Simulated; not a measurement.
# Ni2SbTe2: the cost of one run

Program: an electronic-structure code. Level of theory: DFT PBE+D3(BJ), scalar-relativistic, plane waves, PAW. These are calculated values, not measurements.

1 further run of the same task is left out (set aside as unsound or not needed).

## 1. The structure to begin with

Symmetry: P6_3/mmc, No. 194, hexagonal system. The conventional cell has a = 3.903 Å, b = 3.903 Å, c = 15.634 Å, α = 90.00°, β = 90.00°, γ = 120.00°. Ni (site symmetry 3m) is surrounded by 3 Te at 2.57 Å and 3 Sb at 2.61 Å and 1 Ni at 2.63 Å. Around Sb (site symmetry -6m2) lie 6 Ni at 2.61 Å. Around Te (site symmetry 3m) lie 3 Ni at 2.57 Å.

Coordinates:

```xyz
10
Lattice="3.9030 0.0000 0.0000 -1.9515 3.3801 0.0000 0.0000 0.0000 15.6340" Properties=species:S:1:pos:R:3 pbc="T T T"
Ni    0.0000    0.0000    2.5921
Ni    0.0000    0.0000   10.4091
Ni    0.0000    0.0000    5.2249
Ni    0.0000    0.0000   13.0419
Sb    0.0000    2.2534    3.9085
Sb    1.9515    1.1267   11.7255
Te    0.0000    2.2534    9.1817
Te    1.9515    1.1267    1.3647
Te    0.0000    2.2534   14.2693
Te    1.9515    1.1267    6.4523
```

The structure comes from the Crystallography Open Database.

## 2. A distortion that keeps the symmetry

The change: strain xx, yy, zz, yz, xz, xy = -0.1, -0.1, +8.9, +0.0, +0.0, +0.0 %; atoms moved by 0.03 Å root mean square, at most 0.03 Å.

input.yaml reads:

```yaml
crystal:
  lattice:
    - [3.89878476, 0.0, 0.0]
    - [-1.94939238, 3.3764466461, 0.0]
    - [0.0, 0.0, 17.02417528]
  atoms:
    - { symbol: Ni, position: [0.0, 0.0, 0.163707987] }
    - { symbol: Ni, position: [0.0, 0.0, 0.663707987] }
    - { symbol: Ni, position: [0.0, 0.0, 0.336292013] }
    - { symbol: Ni, position: [0.0, 0.0, 0.836292013] }
    - { symbol: Sb, position: [0.3333333333, 0.6666666667, 0.25] }
    - { symbol: Sb, position: [0.6666666667, 0.3333333333, 0.75] }
    - { symbol: Te, position: [0.3333333333, 0.6666666667, 0.5894874699] }
    - { symbol: Te, position: [0.6666666667, 0.3333333333, 0.0894874699] }
    - { symbol: Te, position: [0.3333333333, 0.6666666667, 0.9105125301] }
    - { symbol: Te, position: [0.6666666667, 0.3333333333, 0.4105125301] }
basis:
  ecutwfc: 420
kpoints:
  mp_grid: { grid: [12, 12, 4] }
hamiltonian:
  xc: pbe
  dispersion: d3bj
scf:
  occupations: { method: gaussian, width: 0.1 }
output:
  forces: true
  stress: true
  eigenvalues: true
  populations: true
```

Launch:

```
$ dft run input.yaml --threads 2 --pin off --max-ram 3584MiB --backend cpu --events-out ev --progress --plain --runs-dir out
```

What time and memory should one allow on 2 threads of Arm Neoverse V1, shared host?

About 45 s, with a peak of 1.1 GiB.
